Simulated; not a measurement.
Choice of functional: NaH

```yaml
crystal:
  lattice:
    - [0.00000, 2.44000, 2.44000]
    - [2.44000, 0.00000, 2.44000]
    - [2.44000, 2.44000, 0.00000]
  atoms:
    - { symbol: Na, position: [0.00000, 0.00000, 0.00000] }
    - { symbol: H, position: [0.50000, 0.50000, 0.50000] }
```

Atoms are numbered in the order listed.

The conventional cell has a = 4.880 Å, b = 4.880 Å, c = 4.880 Å, α = 90.00°, β = 90.00°, γ = 90.00°. Na (atom 1) has 6 H at 2.44 Å as nearest neighbours. Around H (atom 2) lie 6 Na at 2.44 Å.

The cell is COD entry 9008680, as deposited and not checked against the literature; nothing was relaxed.

One fixed cell is solved with several functionals by all-electron LAPW, scalar-relativistically. A positive pressure means that the functional wants a larger cell.

The runs use a Γ-centred 9×9×9 k mesh, Fermi–Dirac smearing of 0.03 eV, basis error target 1 meV/atom, no spin polarisation.

| setting | P (GPa) | gap over the k mesh and a high-symmetry path (eV) | lowest level at Γ above −25 eV, from the valence-band top or, without a gap, the Fermi level (eV) |
| --- | --- | --- | --- |
| PBE | ? | 3.71 | -22.16 |
| LDA | -2.61 | ? | -22.25 |
| PBEsol | -1.19 | 3.52 | -22.09 |
| r²SCAN | -1.18 | 4.31 | -22.95 |

**Question.** Give the missing entry: row "LDA", column "gap over the k mesh and a high-symmetry path (eV)".

**Answer.** 3.37.

**Question.** Give the missing entry: row "PBE", column "P (GPa)".

**Answer.** -0.63.

Run times: 4 timed runs behind this (inputs of 2 atoms) took 3 to 4.1 s of wall time each, on one thread of Arm Neoverse V1 or Intel Xeon Platinum 8488C (Sapphire Rapids). Launch command: `dft run input.yaml --threads 1 --pin off --max-ram 2048MiB --backend cpu --events-out ev --progress --plain --runs-dir out`. The hosts were shared, and the program was a development build.
